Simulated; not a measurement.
**Au$_{2}$S under strain**

Method: DFT PBEsol, scalar-relativistic, plane waves, PAW. Settings: 420 eV cutoff, 6×6×6 k-mesh, Gaussian smearing of 0.02 eV, no spin polarisation.

Reference structure (relaxed):

```
CELL_PARAMETERS angstrom
5.23679 0.00000 0.00000
0.00000 5.23679 0.00000
0.00000 0.00000 5.23679
ATOMIC_POSITIONS crystal
S 0.00000 0.00000 0.00000
S 0.50000 0.50000 0.50000
Au 0.25000 0.25000 0.25000
Au 0.25000 0.75000 0.75000
Au 0.75000 0.75000 0.25000
Au 0.75000 0.25000 0.75000
```

Deformation: uniaxial strain along a, with the lengths of b and c and the atoms relaxed and the angles held, all within the symmetry that the strain leaves. Energies are extrapolated to zero smearing. Stress is positive in compression, on the Cartesian axes of the cell above. Gaps are Kohn–Sham gaps over the whole zone.

Spin-orbit coupling is left out, which matters for the bands and energies of heavy elements.

| strain (%) | ΔE (meV/atom) | a (Å) | b (Å) | c (Å) | σxx (GPa) | σyy (GPa) | σzz (GPa) | gap (eV) |
| --- | --- | --- | --- | --- | --- | --- | --- | --- |
| -3.0 | ? | 5.080 | ? | ? | ? | ? | ? | ? |
| -2.0 | ? | 5.132 | ? | ? | ? | ? | ? | ? |
| -1.0 | 0.1 | 5.184 | 5.262 | 5.262 | 0.09 | 0.00 | 0.00 | 1.83 |
| +0.0 | 0.0 | 5.237 | 5.237 | 5.237 | -0.01 | -0.01 | -0.01 | 1.91 |
| +1.0 | 0.1 | 5.289 | 5.211 | 5.211 | -0.08 | 0.00 | 0.00 | 1.86 |
| +2.0 | 0.2 | 5.342 | 5.185 | 5.185 | -0.16 | 0.00 | 0.00 | 1.80 |
| +3.0 | 0.5 | 5.394 | 5.159 | 5.159 | -0.23 | 0.00 | 0.00 | 1.74 |

**Question.** Fill in the row at -3.0 %.

**Answer.** ΔE 0.6 meV/atom; b 5.311 Å; c 5.311 Å; σxx 0.28 GPa; σyy 0.00 GPa; σzz 0.00 GPa; gap 1.66 eV.

**Question.** Fill in the row at -2.0 %.

**Answer.** ΔE 0.3 meV/atom; b 5.286 Å; c 5.286 Å; σxx 0.18 GPa; σyy 0.00 GPa; σzz 0.00 GPa; gap 1.75 eV.

Cost: 14 of the runs behind this (inputs of 6 atoms) took 6.2 to 58 s of wall time each (median 38 s), on one thread of Arm Neoverse V2. For example: PBEsol single point, 6.2 s; PBEsol cell relaxation (6 runs), 51 to 58 s each. Launch command: `dft run input.yaml --threads 1 --pin off --max-ram 2560MiB --backend cpu --events-out ev --progress --plain --runs-dir out`. This isn't a like-for-like benchmark. The hosts were shared with other jobs. The program was a development build.
